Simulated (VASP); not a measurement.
Runs of VASP 6.6.1 on GdSi2Pt2. The structure is tetragonal, space group P4/nmm (No. 129). The conventional cell has a = 4.194 Å, b = 4.194 Å, c = 9.850 Å, α = 90.00°, β = 90.00°, γ = 90.00°. Gd (site symmetry 4mm) is surrounded by 8 Si at 3.20 Å and 9 Pt at 3.20 to 3.64 Å. Si (site symmetry 4mm) is surrounded by 5 Pt at 2.40 to 2.47 Å. Si (site symmetry -4m2) has 4 Pt at 2.42 Å as nearest neighbours. Around Pt (site symmetry 4mm) lie 5 Si at 2.40 to 2.42 Å. Pt (site symmetry -4m2) has 4 Si at 2.47 Å as nearest neighbours. The cell comes from a database or a generator and needn't be the stable form of this composition.

| potentials or basis | k mesh | cutoff (eV) | gap on the mesh (eV) | pressure (GPa) | moment (μB) | largest force (eV/Å) |
| --- | --- | --- | --- | --- | --- | --- |
| VASP PAW PBE potentials, release 64 (Gd, Si, Pt_pv) | 8 × 8 × 4 | 600 | none | (a) | 14.39 | 0.07 |
| VASP PAW PBE potentials, release 64 (Gd, Si, Pt) | 11 × 11 × 5 | 520 | none | -2.4 | 14.39 | 0.07 |
| VASP PAW PBE potentials, release 64 (Gd, Si, Pt) | 8 × 8 × 4 | 700 | none | -2.4 | 14.39 | 0.07 |
| VASP PAW PBE potentials, release 64 (Gd, Si, Pt) | 8 × 8 × 4 | 500 | none | -2.4 | 14.39 | 0.06 |

Alike in all rows: task electric field gradients; level PBEsol+U; spin collinear, ferromagnetic start; Gd f U = 6.0 eV; cell as given; smearing fermi-dirac 0.05 eV.

Problem. Fill in the values left out.

Solution. (a) -2.3.

Caveats: the PAW data sets were made with another functional, which shifts forces and pressure a little.

A k mesh can miss the band edges, and the runs leave out spin-orbit coupling on Gd, Pt.

A gap of «none» marks a metal or a gap under the smearing width.

The runs don't all hold the same shells in valence.

Timing: 4 timed runs behind this (inputs of 10 atoms) took 28 to 67 min of wall time each, on one MPI rank of Intel Xeon Platinum 8259CL (Skylake/Cascade Lake). Launch command: `mpirun -np 1 vasp_std > vasp.out`. The hosts were shared with other jobs, which can slow a run.
